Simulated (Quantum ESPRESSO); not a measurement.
TaW:

```
CELL_PARAMETERS angstrom
1.61413 -2.30703 0.00000
1.61413 2.30703 0.00000
0.00000 0.00000 4.52140
ATOMIC_POSITIONS crystal
W 0.50000 0.50000 0.50000
Ta 0.00000 0.00000 0.00000
```

The cell comes from a database or a generator and needn't be the stable form of this composition.

| Quantity | Value |
| --- | --- |
| Program | Quantum ESPRESSO 7.5 |
| Task | single point |
| Functional | PBEsol |
| Potentials or basis | GBRV 1.5 PBEsol |
| Cutoff | 762 eV |
| Density cutoff | 6095 eV |
| k mesh | 10 × 10 × 6 |
| Occupations | fermi-dirac, width 0.05 eV |
| Spin | no spin polarisation |

On this cell: pressure -5.0 GPa; largest force under 0.003 eV/Å; band gap on the k mesh none (metal or under the smearing width).

The same run follows on a disturbed copy (atoms moved at random, drawn with an rms of 0.05 Å):

```
W Ta
1.0
     1.61413   -2.30703    0.00000
     1.61413    2.30703    0.00000
     0.00000    0.00000    4.52140
W Ta
1 1
Direct
  0.50568 0.51184 0.51071
  0.00228 0.00862 0.00728
```

What changes?

The energy (extrapolated to zero smearing) moves by +1.0 meV/atom; pressure -5.0 GPa; largest force 0.205 eV/Å; band gap on the k mesh none (metal or under the smearing width).

Forces on the atoms (eV/Å):
```
W   -0.099  0.003 -0.179
Ta   0.099 -0.003  0.179
```

Stress tensor (GPa, compression positive):
```
-4.57  0.00  0.02
 0.00 -5.56  0.00
 0.02  0.00 -4.79
```

Of two timed runs behind this (PBEsol single point; inputs of 2 atoms), the shorter needed 90 s of wall time and the longer 2.5 min, on 2 MPI ranks of Intel Xeon at 2.5 GHz (Skylake/Cascade Lake). Launch command of the longer: `OMP_NUM_THREADS=1 mpirun -n 2 pw.x -nk 2 -in pw.in > pw.out`. The hosts were shared with other jobs.
